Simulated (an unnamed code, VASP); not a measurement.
RbCl in VASP and in the unnamed code

```
Rb Cl
1.0
     3.93597   -0.01968    0.00000
    -0.01968    3.93597    0.00000
     0.00000    0.00000    3.93597
Rb Cl
1 1
Direct
  0.00000 0.00000 0.00000
  0.50000 0.50000 0.50000
```

Change from the starting cell: strain -0.0100 x Voigt [0, 0, 0, 0, 0, 1], atoms carried along.

Alike in both runs: task single point; functional LDA; k mesh 6 × 6 × 6; occupations gaussian, width 0.05 eV; no spin polarisation.

|  | VASP | unnamed code |
| --- | --- | --- |
| version | VASP 6.6.1 | unnamed code |
| potentials or method | VASP PAW LDA potentials, release 64 (Rb_sv, Cl) | scalar-relativistic, plane waves, PAW |
| plane-wave cutoff (eV) | 520 | 420 |
| valence electrons in the cell | 16 | 16 |

|  | VASP | unnamed code | unnamed code less VASP |
| --- | --- | --- | --- |
| gap on the k mesh at the Fermi level (eV) | 4.54 | 4.52 | -0.012 |
| least direct gap on the mesh (eV) | 4.63 | 4.62 | -0.013 |
| pressure (GPa) | -2.3 | -2.3 | -0.03 |
| largest component of the traceless stress (GPa) | 0.05 | 0.05 | -0.002 |

A k mesh can miss the band edges.
